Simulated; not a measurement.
Density of states of TlF

```
CELL_PARAMETERS angstrom
0.00000 2.74750 3.04000
2.59000 0.00000 3.04000
2.59000 2.74750 0.00000
ATOMIC_POSITIONS crystal
Tl 0.00000 0.00000 0.00000
F 0.50000 0.50000 0.50000
```

The geometry is COD entry 1010462, unchecked; take it as a test cell. It is an old determination, and later ones may differ.

Spin–orbit coupling is left out, though it moves levels of the heavy atoms by tenths of an eV or more.

Method: DFT, PBE, all-electron LAPW, scalar-relativistic.

Sampling and basis: a Γ-centred 9×9×9 k mesh, Fermi–Dirac smearing of 0.01 eV, basis error target 1 meV/atom, no spin polarisation.

States per eV and cell, averaged over 0.6 eV, from -9.9 to 6.7 eV, with energies (bin centres) from the valence-band top; empty bins are left out. The partial columns, the largest 5 alone, are projections on Löwdin-orthogonalised atomic shells (those that the program's projection atoms carry: the occupied ones and, for some elements, an empty d or f shell; other empty shells have no column), summed over atoms of an element. Weights on diffuse s and p shells depend on that basis and aren't pure angular character.

| E (eV) | total | Tl 5d | F 2p | Tl 6p | Tl 6s | F 2s |
| --- | --- | --- | --- | --- | --- | --- |
| -9.7 | 14.65 | 14.50 | 0.10 | 0.02 | 0.01 | 0.01 |
| -9.1 | 2.02 | 2.01 | 0.00 | 0.00 | 0.00 | 0.00 |
| -5.5 | 0.36 | 0.01 | 0.12 | 0.03 | 0.20 | 0.01 |
| -4.9 | 2.05 | 0.03 | 0.75 | 0.21 | 1.03 | 0.03 |
| -4.3 | 0.83 | 0.01 | 0.41 | 0.10 | 0.32 | 0.00 |
| -3.7 | 0.43 | 0.00 | 0.32 | 0.07 | 0.03 | 0.00 |
| -3.1 | 3.14 | 0.03 | 2.75 | 0.30 | 0.04 | 0.00 |
| -2.5 | 3.28 | 0.04 | 3.09 | 0.10 | 0.02 | 0.00 |
| -1.9 | 0.47 | 0.00 | 0.29 | 0.03 | 0.15 | 0.01 |
| -1.3 | 1.05 | 0.00 | 0.56 | 0.06 | 0.42 | 0.01 |
| -0.7 | 1.37 | 0.01 | 0.72 | 0.06 | 0.57 | 0.01 |
| -0.1 | 0.35 | 0.00 | 0.19 | 0.01 | 0.15 | 0.00 |
| 2.3 | 0.11 | 0.00 | 0.00 | 0.09 | 0.00 | 0.01 |
| 2.9 | 0.42 | 0.00 | 0.03 | 0.34 | 0.02 | 0.02 |
| 3.5 | 1.16 | 0.00 | 0.12 | 0.90 | 0.08 | 0.03 |
| 4.1 | 0.87 | 0.00 | 0.09 | 0.66 | 0.08 | 0.02 |
| 4.7 | 0.66 | 0.00 | 0.06 | 0.51 | 0.06 | 0.01 |
| 5.3 | 0.87 | 0.00 | 0.08 | 0.72 | 0.04 | 0.01 |
| 5.9 | 1.00 | 0.00 | 0.07 | 0.86 | 0.03 | 0.01 |
| 6.5 | 1.33 | 0.00 | 0.07 | 1.20 | 0.02 | 0.01 |

Q: Where is the centre of the filled Tl 5d states between -13 eV and the top of the filled states?

A: -9.51 eV from the valence-band top.

Time and hardware: the run behind this (2 atoms in its input) took 46 s on one thread (processor not recorded). The program was a development build.
